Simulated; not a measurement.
## How much do the gradients of Bi3PbWClO8 depend on the method?

Cell: a computed structure from the Materials Project (it need not be an observed phase), atoms as given.

Space group P4mm (No. 99); a = 3.8836, c = 14.9681 Å.

```
site  Wyckoff  site symmetry       x       y       z
 Bi1       1b            4mm  0.5000  0.5000  0.7983
 Bi2       1b            4mm  0.5000  0.5000  0.1949
 Bi3       1a            4mm  0.0000  0.0000  0.3654
  Pb       1a            4mm  0.0000  0.0000  0.6290
   W       1a            4mm  0.0000  0.0000  0.0043
  Cl       1b            4mm  0.5000  0.5000  0.4716
  O7       2c           2mm.  0.5000  0.0000  0.7169
  O9       2c           2mm.  0.5000  0.0000  0.2851
 O11       1a            4mm  0.0000  0.0000  0.8786
 O12       1a            4mm  0.0000  0.0000  0.1372
 O13       2c           2mm.  0.5000  0.0000  0.0083
```

One atom of each set is listed.

First run. Method: Kohn–Sham DFT, PBE, plane waves and PAW, scalar-relativistic, 420 eV cutoff, Γ-centred 6×6×2 k-points, Fermi–Dirac smearing 0.02 eV.

```
site  V_zz (10²¹ V/m²)     η
 Bi1             -21.8  0.00
 Bi2            -10.70  0.00
 Bi3            -16.06  0.00
  Pb             -25.9  0.00
   W             -25.6  0.00
  Cl             -1.11  0.00
  O7             -3.63  0.51
  O9             -0.64  0.80
 O11             -3.01  0.00
 O12             -2.33  0.00
 O13              4.02  0.83
```

Second run. The same atoms and settings, except that the functional is r2SCAN and the cutoff is 500 eV.

Task: Given the first result, estimate the second.

Result: 

| site | V_zz | η | change of V_zz |
| --- | --- | --- | --- |
| Bi1 | -24.7 | 0.00 | -2.95 |
| Bi2 | -13.08 | 0.00 | -2.38 |
| Bi3 | -18.58 | 0.00 | -2.52 |
| Pb | -28.1 | 0.00 | -2.21 |
| W | -25.6 | 0.00 | -0.02 |
| Cl | -0.81 | 0.00 | +0.30 |
| O7 | -3.81 | 0.50 | -0.18 |
| O9 | -0.65 | 0.75 | -0.01 |
| O11 | -2.71 | 0.00 | +0.30 |
| O12 | -2.02 | 0.00 | +0.31 |
| O13 | 4.36 | 0.79 | +0.34 |

The largest change of V_zz is on Bi1, from -21.8 to -24.7. In per cent, |V_zz| changes by +14 to +22 on Bi, +9 on Pb, 0 on W, -27 on Cl, -13 to +9 on O (all sites that start above 0.5).

Spin–orbit coupling is left out, which by the program's warning shifts gradients at and beside heavy atoms such as Bi and Pb by some per cent, and by up to a factor of two.
For the first run: The largest force is 0.9 eV/Å, so the atoms aren't at the calculated equilibrium and relaxing them would move these values. With a gap of 0.4 eV on this mesh, small gradients can still move by 0.1 × 10²¹ V/m² or more as the k-mesh gets denser.
For the second run: At this cell the r2SCAN pressure is -6 GPa, so with r2SCAN the cell would shrink if it were relaxed. The entry's cell may itself be off. The largest force is 1.4 eV/Å, so the atoms aren't at the calculated equilibrium and relaxing them would move these values. With a gap of 0.7 eV on this mesh, small gradients can still move by 0.1 × 10²¹ V/m² or more as the k-mesh gets denser.

Of two timed runs behind this (inputs of 14 atoms), the shorter took 43 s of wall time and the longer 84 s, on one thread of Arm Neoverse V2. Launch command: `dft run input.yaml --threads 1 --pin off --max-ram 2560MiB --backend cpu --events-out ev --progress --plain --runs-dir out`. The hosts were shared, so the times are rough. The program was a development build.
